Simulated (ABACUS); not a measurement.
# SiC (Moissanite 3C) (F-43m) in ABACUS: a series of runs

One crystal, SiC (Moissanite 3C), is run at these levels: HLE16, LDA; tasks: relaxation of cell and atoms, single point.

Program: ABACUS 3.10.1. These are calculated values, not measurements. Logs are shortened: lines on timing, memory, paths and dates and some standing lists are left out, and cuts for length are marked.

**Experimental background.**

“Insight into the structural, elastic and electronic properties of a new orthorhombic 6O-SiC polytype”, 2020, pmc:7200658 quotes, for a bulk crystal of SiC: band gap 2.4 eV (indirect).

How close the calculation comes is told below.

## Step 1: Starting point

The structure is cubic, space group F-43m (No. 216). Conventional cell: a = 4.358 Å, b = 4.358 Å, c = 4.358 Å, α = 90.00°, β = 90.00°, γ = 90.00°. Si (site symmetry -43m) is surrounded by 4 C at 1.89 Å. Around C (site symmetry -43m) lie 4 Si at 1.89 Å.

## Step 2: Relaxation of cell and atoms, HLE16

run_abacus.py reads:

```python
"""Relaxation by an ASE optimiser with ABACUS as a small file-based calculator."""
import re
import subprocess
import numpy as np
from ase.calculators.calculator import Calculator, all_changes
from ase.filters import FrechetCellFilter
from ase.io import read
from ase.optimize import BFGSLineSearch
from ase.stress import full_3x3_to_voigt_6_stress
from ase.units import Bohr, GPa

atoms = read("SiC.xyz")
atoms = atoms[(-atoms.numbers).argsort(kind="stable")]  # ABACUS lists atoms element by element
pseudo = {'Si': '14_Si_4_1.9_1.9_pbe_n_v1.0.upf', 'C': '06_C_4_1.2_1.2_pbe_n_v1.0.upf'}
orbital = {}
magmoms = None
kmesh = [8, 8, 8]
params = {
    'suffix': 'SiC',
    'calculation': 'scf',
    'basis_type': 'pw',
    'pseudo_dir': './',
    'symmetry': 1,
    'dft_functional': 'GGA_XC_HLE16',
    'ecutwfc': 82,
    'pseudo_rcut': 10,
    'nspin': 1,
    'nbands': 8,
    'ks_solver': 'dav',
    'smearing_method': 'fd',
    'smearing_sigma': 0.00367493,
    'scf_thr': 1e-08,
    'scf_nmax': 100,
    'mixing_type': 'broyden',
    'mixing_beta': 0.7,
    'cal_force': 1,
    'cal_stress': 1,
    'kpar': 4,
}

def write_input(atoms):
    symbols = atoms.get_chemical_symbols()
    elements = list(dict.fromkeys(symbols))
    lines = ["ATOMIC_SPECIES"] + [f"{e} {atoms.get_masses()[symbols.index(e)]:.4f} {pseudo[e]}" for e in elements]
    if orbital:
        lines += ["", "NUMERICAL_ORBITAL"] + [orbital[e] for e in elements]
    lines += ["", "LATTICE_CONSTANT", f"{1 / Bohr:.10f}", "", "LATTICE_VECTORS"]
    lines += [" ".join(f"{x:.10f}" for x in v) for v in atoms.cell]
    lines += ["", "ATOMIC_POSITIONS", "Direct"]
    for e in elements:
        lines += ["", e, "0.0", str(symbols.count(e))]
        for i, p in enumerate(atoms.get_scaled_positions(wrap=False)):
            if symbols[i] == e:
                mag = "" if magmoms is None else " mag " + " ".join(str(x) for x in (magmoms[i] if isinstance(magmoms[i], list) else [magmoms[i]]))
                lines.append(" ".join(f"{x:.10f}" for x in p) + " 1 1 1" + mag)
    open("STRU", "w").write("\n".join(lines) + "\n")
    open("KPT", "w").write("K_POINTS\n0\nGamma\n%d %d %d 0 0 0\n" % tuple(kmesh))
    open("INPUT", "w").write("INPUT_PARAMETERS\n" + "".join(f"{k:<20s}{v}\n" for k, v in params.items()))

class Abacus(Calculator):
    implemented_properties = ["energy", "free_energy", "forces", "stress"]

    def calculate(self, atoms=None, properties=("energy",), system_changes=all_changes):
        super().calculate(atoms, properties, system_changes)
        write_input(self.atoms)
        subprocess.run(['mpirun', '-np', '4', 'abacus'], check=True)
        log = open("OUT.SiC/running_scf.log").read()
        if "charge density convergence is achieved" not in log:
            raise RuntimeError("SCF not converged")
        rows = lambda title, n: np.array([l.split()[-3:] for l in log.split(title)[-1].split("\n")[2:2 + n]], float)
        energy = float(re.findall(r"FINAL_ETOT_IS (\S+)", log)[-1])
        stress = -rows("TOTAL-STRESS", 3) / 10 * GPa  # ABACUS prints kbar, compression positive
        self.results = dict(energy=energy, free_energy=energy, forces=rows("TOTAL-FORCE", len(self.atoms)), stress=full_3x3_to_voigt_6_stress(stress))

atoms.calc = Abacus()
opt = BFGSLineSearch(FrechetCellFilter(atoms), logfile="opt.log", trajectory="relax.traj")
print("optimiser converged:", opt.run(fmax=0.03, steps=60))
```

SiC.xyz reads:

```xyz
2
Lattice="0.0000000000 2.1790000000 2.1790000000 2.1790000000 0.0000000000 2.1790000000 2.1790000000 2.1790000000 0.0000000000" Properties=species:S:1:pos:R:3 pbc="T T T"
Si     0.0000000000      0.0000000000      0.0000000000
C      3.2685000000      3.2685000000      3.2685000000
```

Potentials or basis: SPMS ONCV 1.0 PBE, plane waves.

Run with:

```console
OMP_NUM_THREADS=1 python run_abacus.py > log
```

running log:

```text
ABACUS v3.10.1

               Atomic-orbital Based Ab-initio Computation at UStc

 ------------------------------------------------------------------------------------

 READING GENERAL INFORMATION
                           global_out_dir = OUT.SiC/
                           global_in_card = INPUT
                               pseudo_dir = ./
                              orbital_dir =
                                    DSIZE = 4
                                    GSIZE = 1
[... 5 lines left out ...]

 READING ATOM TYPE 1
                               atom label = Si
                      L=0, number of zeta = 1
                      L=1, number of zeta = 1
                      L=2, number of zeta = 1
             number of atom for this type = 1

 READING ATOM TYPE 2
                               atom label = C
                      L=0, number of zeta = 1
                      L=1, number of zeta = 1
                      L=2, number of zeta = 1
             number of atom for this type = 1

                        TOTAL ATOM NUMBER = 2
DIRECT COORDINATES
    atom                   x                   y                   z     mag                  vx                  vy                  vz
taud_Si1            0.0000000000        0.0000000000        0.0000000000  0.0000        0.0000000000        0.0000000000        0.0000000000
taud_C1            0.7500000000        0.7500000000        0.7500000000  0.0000        0.0000000000        0.0000000000        0.0000000000

                          Volume (Bohr^3) = 116.39
                             Volume (A^3) = 17.2473

 Lattice vectors: (Cartesian coordinate: in unit of a_0)
                   +0            +2.05068            +2.05068
             +2.05068                  +0            +2.05068
             +2.05068            +2.05068                  +0
 Reciprocal vectors: (Cartesian coordinate: in unit of 2 pi/a_0)
            -0.243822           +0.243822           +0.243822
            +0.243822           -0.243822           +0.243822
            +0.243822           +0.243822           -0.243822
 The esolver type has been set to : ksdft_pw

                PAO radial cut off (Bohr) = 10

 Read in pseudopotential file is 14_Si_4_1.9_1.9_pbe_n_v1.0.upf
                     pseudopotential type = NC
          exchange-correlation functional = PBE
                 nonlocal core correction = 1
                        valence electrons = 4
                                     lmax = 2
                           number of zeta = 2
                     number of projectors = 6
                           L of projector = 0
                           L of projector = 0
                           L of projector = 1
                           L of projector = 1
                           L of projector = 2
                           L of projector = 2
 XC functional updated to : GGA_XC_HLE16
[... 184 lines left out ...]
 projector 2 L=0
 projector 3 L=1
 projector 4 L=1
      TOTAL NUMBER OF NONLOCAL PROJECTORS = 26

 Init Non-Local PseudoPotential table :
 Init Non-Local-Pseudopotential done.

                                     npwx = 1476

 Make real space PAO into reciprocal space.
       max mesh points in Pseudopotential = 1001
     dq(describe PAO in reciprocal space) = 0.01
                                    max q = 1091

 number of pseudo atomic orbitals for Si is 2
WARNING: norm of atomic wavefunction # 2 of atomic type Si is 0.999847, renormalized

 number of pseudo atomic orbitals for C is 2
WARNING: norm of atomic wavefunction # 2 of atomic type C is 0.999989, renormalized

 -------------------------------------------
 SELF-CONSISTENT
 -------------------------------------------
                                 init_chg = atomic

 PW ALGORITHM --------------- ION=   1  ELEC=   1--------------------------------

 Density error is 0.691745316638
                          Error Threshold = 0.01
----------------------------------------------------------
     Energy           Rydberg                 eV
----------------------------------------------------------
 E_KohnSham     -21.9088328406       -298.0849631618
 E_Harris       -20.7813756220       -282.7451207380
 E_Fermi        0.5257854002         7.1536773683
----------------------------------------------------------
[... 75 lines left out ...]
 Density error is 2.77738482821e-10
                          Error Threshold = 2.13016893392e-10
----------------------------------------------------------
     Energy           Rydberg                 eV
----------------------------------------------------------
 E_KohnSham     -22.0849213670       -300.4807704735
 E_KS(sigma->0) -22.0849213670       -300.4807704734
 E_Harris       -22.0848948043       -300.4804090690
 E_band         1.5232921039         20.7254523316
 E_one_elec     7.2336908075         98.4194125521
 E_Hartree      2.4519893383         33.3610264357
 E_xc           -9.5295745049        -129.6565127827
 E_Ewald        -22.2410270078       -302.6046966784
 E_entropy(-TS) -0.0000000000        -0.0000000002
 E_descf        0.0000000000         0.0000000000
 E_exx          0.0000000000         0.0000000000
 E_Fermi        0.7144827820         9.7210369586
----------------------------------------------------------

 charge density convergence is achieved
 final etot is -300.48077047 eV
 EFERMI = 9.7210369586 eV

 STATE ENERGY(eV) AND OCCUPATIONS    NSPIN == 1
 1/8 kpoint (Cartesian) = 0.0000 0.0000 0.0000 (1459 pws)
       1       -7.79257     0.00390625
       2        8.78519     0.00390625
       3        8.78519     0.00390625
       4        8.78519     0.00390625
       5        17.6275    8.26594e-72
       6        17.8373    1.24435e-73
       7        17.8373    1.24435e-73
       8        17.8373    1.24435e-73
[... 41 lines left out ...]
 6/8 kpoint (Cartesian) = 0.0000 0.0000 0.060956 (1439 pws)
       1       -7.33405      0.0234375
       2        7.76454      0.0234375
       3        8.06915      0.0234375
       4        8.06915      0.0234375
       5        16.6472    1.62196e-62
       6        18.3567    2.29894e-77
       7        18.9743    9.93359e-83
       8        18.9743    9.93359e-83

[... levels at 2 further k points ...]

------------------------------------------------------------------------------------------
 TOTAL-FORCE (eV/Angstrom)
------------------------------------------------------------------------------------------
                       Si1         0.0000000000         0.0000000000         0.0000000000
                        C1         0.0000000000         0.0000000000         0.0000000000
------------------------------------------------------------------------------------------

----------------------------------------------------------------
 TOTAL-STRESS (KBAR)
----------------------------------------------------------------
        -0.1958018903         0.0000000000         0.0000000000
        -0.0000000000        -0.1958018903         0.0000000000
        -0.0000000000         0.0000000000        -0.1958018903
----------------------------------------------------------------
 TOTAL-PRESSURE: -0.195802 KBAR

 --------------------------------------------
 !FINAL_ETOT_IS -300.4807704734888603 eV
 --------------------------------------------
```

Run time: 12 s. Hardware: 4 MPI ranks of Intel Xeon Platinum 8259CL at 2.50GHz (Skylake/Cascade Lake), shared host; peak memory 0.36 GiB.

Results:

```
Free energy                            : -300.4808 eV
Relaxed volume                         : 8.62 Å³/atom
Relaxed cell                           : a = 2.900 Å, b = 2.900 Å, c = 2.900 Å, α = 60.00°, β = 60.00°, γ = 60.00°
Space group after relaxing (to 0.05 Å) : F-43m (No. 216)
Energy gained by relaxing              : 256.2 meV/atom
Ionic steps                            : 4
Pressure after relaxing                : 0.0 GPa
Band gap on the k mesh                 : 1.93 eV, indirect (least direct gap 5.30 eV)
```

Step by step:
| step | energy change (eV) | largest force (eV/Å) | pressure (GPa) | volume (Å³) |
| --- | --- | --- | --- | --- |
| 1 | 0.0000 | 0.0000 | -41.27 | 20.69 |
| 2 | -0.5061 | 0.0000 | -6.07 | 17.59 |
| 3 | -0.5122 | 0.0000 | 1.17 | 17.18 |
| 4 | -0.5124 | 0.0000 | -0.02 | 17.25 |

Final structure:
```
Si C
1.0
     0.00000    2.05068    2.05068
     2.05068    0.00000    2.05068
     2.05068    2.05068    0.00000
Si C
1 1
Cartesian
  0.0000 0.0000 0.0000
  3.0760 3.0760 3.0760
```

Caveat: the volume moved by over 15 %; the potentials were made for a functional far from this one; the potentials were made for another functional, which shifts forces and pressure; the volume moved by -17 % from the deposited cell, more than functionals usually miss. A k mesh can miss the band edges.

## Step 3: Single point, LDA

run_abacus.py reads:

```python
"""ABACUS run from a structure file: ASE reads it, the script writes STRU, KPT and INPUT."""
import re
import subprocess
from ase.io import read
from ase.units import Bohr

atoms = read("POSCAR")
atoms = atoms[(-atoms.numbers).argsort(kind="stable")]  # ABACUS lists atoms element by element
pseudo = {'Si': 'si_lda_v1.uspp.F.UPF', 'C': 'c_lda_v1.2.uspp.F.UPF'}
orbital = {}
magmoms = None
kmesh = [8, 8, 8]
params = {
    'suffix': 'SiC',
    'calculation': 'scf',
    'basis_type': 'pw',
    'pseudo_dir': './',
    'symmetry': 1,
    'dft_functional': 'pz',
    'ecutwfc': 40,
    'pseudo_rcut': 10,
    'nspin': 1,
    'nbands': 14,
    'ks_solver': 'dav',
    'smearing_method': 'fd',
    'smearing_sigma': 0.00367493,
    'scf_thr': 1e-08,
    'scf_nmax': 100,
    'mixing_type': 'broyden',
    'mixing_beta': 0.7,
    'cal_force': 1,
    'cal_stress': 1,
    'ecutrho': 320,
    'out_chg': 1,
    'kpar': 4,
}

symbols = atoms.get_chemical_symbols()
elements = list(dict.fromkeys(symbols))
lines = ["ATOMIC_SPECIES"] + [f"{e} {atoms.get_masses()[symbols.index(e)]:.4f} {pseudo[e]}" for e in elements]
if orbital:
    lines += ["", "NUMERICAL_ORBITAL"] + [orbital[e] for e in elements]
lines += ["", "LATTICE_CONSTANT", f"{1 / Bohr:.10f}", "", "LATTICE_VECTORS"]
lines += [" ".join(f"{x:.10f}" for x in v) for v in atoms.cell]
lines += ["", "ATOMIC_POSITIONS", "Direct"]
for e in elements:
    lines += ["", e, "0.0", str(symbols.count(e))]
    for i, p in enumerate(atoms.get_scaled_positions(wrap=False)):
        if symbols[i] == e:
            mag = "" if magmoms is None else " mag " + " ".join(str(x) for x in (magmoms[i] if isinstance(magmoms[i], list) else [magmoms[i]]))
            lines.append(" ".join(f"{x:.10f}" for x in p) + " 1 1 1" + mag)
open("STRU", "w").write("\n".join(lines) + "\n")
open("KPT", "w").write("K_POINTS\n0\nGamma\n%d %d %d 0 0 0\n" % tuple(kmesh))
open("INPUT", "w").write("INPUT_PARAMETERS\n" + "".join(f"{k:<20s}{v}\n" for k, v in params.items()))

done = subprocess.run(['mpirun', '-np', '4', 'abacus'])
if done.returncode:
    raise SystemExit(done.returncode)
log = open("OUT.SiC/running_scf.log").read()
print("final energy (eV):", re.findall(r"FINAL_ETOT_IS (\S+)", log))
```

POSCAR reads:

```
SiC
1.0
    0.0000000000      2.1790000000      2.1790000000
    2.1790000000      0.0000000000      2.1790000000
    2.1790000000      2.1790000000      0.0000000000
Si C
1 1
Direct
    0.0000000000      0.0000000000      0.0000000000
    0.7500000000      0.7500000000      0.7500000000
```

Potentials or basis: GBRV ultrasoft 1.5 LDA, plane waves.

Run with:

```console
OMP_NUM_THREADS=1 python run_abacus.py > log
```

running log:

```text
ABACUS v3.10.1

               Atomic-orbital Based Ab-initio Computation at UStc

 ------------------------------------------------------------------------------------

 READING GENERAL INFORMATION
                           global_out_dir = OUT.SiC/
                           global_in_card = INPUT
                               pseudo_dir = ./
                              orbital_dir =
                                    DSIZE = 4
                                    GSIZE = 1
[... 5 lines left out ...]

 READING ATOM TYPE 1
                               atom label = Si
                      L=0, number of zeta = 1
                      L=1, number of zeta = 1
                      L=2, number of zeta = 1
             number of atom for this type = 1

 READING ATOM TYPE 2
                               atom label = C
                      L=0, number of zeta = 1
                      L=1, number of zeta = 1
                      L=2, number of zeta = 1
             number of atom for this type = 1

                        TOTAL ATOM NUMBER = 2
DIRECT COORDINATES
    atom                   x                   y                   z     mag                  vx                  vy                  vz
taud_Si1            0.0000000000        0.0000000000        0.0000000000  0.0000        0.0000000000        0.0000000000        0.0000000000
taud_C1            0.7500000000        0.7500000000        0.7500000000  0.0000        0.0000000000        0.0000000000        0.0000000000

[... 345 lines left out ...]

 charge density convergence is achieved
 final etot is -288.43740793 eV
 EFERMI = 9.8839552355 eV

 STATE ENERGY(eV) AND OCCUPATIONS    NSPIN == 1
 1/8 kpoint (Cartesian) = 0.0000 0.0000 0.0000 (609 pws)
       1       -6.09814     0.00390625
       2        9.21964     0.00390624
       3        9.21964     0.00390624
       4        9.21964     0.00390624
       5        15.5031    6.09057e-52
       6        16.4138    7.48832e-60
       7        16.4138    7.48832e-60
       8        16.4138    7.48832e-60
       9        23.6813        0.00000
      10        23.6813        0.00000
      11        25.3715        0.00000
      12        26.3469        0.00000
      13        26.3469        0.00000
      14        26.3469        0.00000
[... 66 lines left out ...]
       1       -5.69049      0.0234375
       2        8.13090      0.0234375
       3        8.51868      0.0234375
       4        8.51868      0.0234375
       5        15.3033    1.98666e-49
       6        16.4264    3.49207e-59
       7        17.4654    3.29839e-68
       8        17.4654    3.29839e-68
       9        20.6397        0.00000
      10        24.1349        0.00000
      11        26.9054        0.00000
      12        27.1651        0.00000
      13        27.1651        0.00000
      14        28.6711        0.00000

[... levels at 2 further k points ...]

------------------------------------------------------------------------------------------
 TOTAL-FORCE (eV/Angstrom)
------------------------------------------------------------------------------------------
                       Si1         0.0000000000         0.0000000000         0.0000000000
                        C1         0.0000000000         0.0000000000         0.0000000000
------------------------------------------------------------------------------------------

----------------------------------------------------------------
 TOTAL-STRESS (KBAR)
----------------------------------------------------------------
       -45.7347881492         0.0000000000         0.0000000000
        -0.0000000000       -45.7347881492         0.0000000000
         0.0000000000        -0.0000000000       -45.7347881492
----------------------------------------------------------------
 TOTAL-PRESSURE: -45.734788 KBAR

 --------------------------------------------
 !FINAL_ETOT_IS -288.4374079286108099 eV
 --------------------------------------------
```

INPUT:

```text
INPUT_PARAMETERS
suffix              SiC
calculation         scf
basis_type          pw
pseudo_dir          ./
symmetry            1
dft_functional      pz
ecutwfc             40
pseudo_rcut         10
nspin               1
nbands              14
ks_solver           dav
smearing_method     fd
smearing_sigma      0.00367493
scf_thr             1e-08
scf_nmax            100
mixing_type         broyden
mixing_beta         0.7
cal_force           1
cal_stress          1
ecutrho             320
out_chg             1
kpar                4
```

Wall time 7.9 s (4 MPI ranks of Intel Xeon Platinum 8259CL at 2.50GHz (Skylake/Cascade Lake), shared host); peak memory 0.44 GiB.

What came out:

```
Free energy            : -288.4374 eV
Pressure               : -4.6 GPa
Band gap on the k mesh : 1.32 eV, indirect (least direct gap 4.51 eV)
```

## Step 4: How close it comes

Step 3. A measured gap of SiC is 2.4 eV (indirect; quoted in “Insight into the structural, elastic and electronic properties of a new orthorhombic 6O-SiC polytype”, 2020, pmc:7200658); the calculated 1.32 eV misses it by -1.08 eV. The value is that of LDA on a finite k mesh, which can miss the band edges, without temperature or zero-point motion. Semilocal functionals fall short of measured gaps as a rule.
